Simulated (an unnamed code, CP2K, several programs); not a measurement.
# Many methods on one cell: SnBi2Te4 (R-3m)

SnBi2Te4 (R-3m) from a database structure, relaxed with r2SCAN+rVV10 in the unnamed code, was computed with several methods. It is trigonal, R-3m (No. 166); conventional cell a = 4.412 Å, c = 42.512 Å, 34.12 Å³ an atom. Sn has 6 Te at 3.15 Å; Bi has 6 Te at 3.06–3.27 Å; Te has 3 Bi at 3.06 Å; Te has 3 Sn at 3.15 Å and 3 Bi at 3.27 Å. The values are computed, spin-unpolarised, and not measurements.

```cif
data_structure
_symmetry_space_group_name_H-M 'P 1'
_symmetry_Int_Tables_number 1
_cell_length_a 14.3977
_cell_length_b 14.3977
_cell_length_c 14.3977
_cell_angle_alpha 17.626
_cell_angle_beta 17.626
_cell_angle_gamma 17.626
_cell_volume 238.87
loop_
_atom_site_label
_atom_site_type_symbol
_atom_site_fract_x
_atom_site_fract_y
_atom_site_fract_z
_atom_site_occupancy
Sn1 Sn 0.00000 0.00000 0.00000 1
Bi1 Bi 0.57499 0.57499 0.57499 1
Bi2 Bi 0.42501 0.42501 0.42501 1
Te1 Te 0.86845 0.86845 0.86845 1
Te2 Te 0.71010 0.71010 0.71010 1
Te3 Te 0.28990 0.28990 0.28990 1
Te4 Te 0.13155 0.13155 0.13155 1
```

Gaps and times are for a single point on this cell; volume and bulk modulus come from each method's own relaxation or energy curve at fixed shape, which is too stiff where a cell has free coordinates or axes. Times are rough, from shared hosts (Intel Xeon Platinum 8375C CPU @ 2.90GHz), and each method has its own mesh and cell size. A double dagger marks a value from a curve with shape and coordinates held. A star marks a curve whose lowest point is an end point. Gaps from k meshes are read at a limited set of points (mesh, symmetry points, PBE's band edges), so each method's own least gap may be somewhat smaller. Minimal bases can be far off for gaps. Curves at held shape can't give the bulk modulus of a layered or molecular crystal, so none is listed. d marks a direct gap, i an indirect one (no mark: not told apart), a dash a value that wasn't computed or didn't pass its checks.

| method | kind | gap (eV) | own volume (Å³/atom) | bulk modulus (GPa) | atoms computed | processor time |
| --- | --- | --- | --- | --- | --- | --- |
| light PBE (260 eV and a coarse mesh) | light plane-wave | 0.51 i | – | – | 7 | 5.9 s |
| PBE | semilocal | 0.50 i | – | – | 7 | 23 s |
| r2SCAN | semilocal | 0.74 i | – | – | 7 | 51 s |
| PBE/SZV (CP2K) | small basis | 0.52 d | 38.14*‡ | – | 7 | – |
| PBE/DZVP (CP2K) | small basis | 0.48 i | – | – | 7 | – |

Against r2SCAN (0.74 eV) and with closed or daggered gaps left aside, the nearest gap at the points sampled is that of PBE/SZV (CP2K) (-0.22 eV) and the farthest that of PBE/DZVP (CP2K) (-0.26 eV). r2SCAN is only a yardstick of convenience: semilocal gaps usually lie below measured ones, which GLLB-SC and hybrids aim to mend.

Runs without a result: GLLB-SC (GPAW) (single point, out of time).

Spin-orbit coupling is left out; in compounds of Pb, Bi, Tl or Hg it can lower a gap by up to about 1 eV, split its edges or invert the bands.
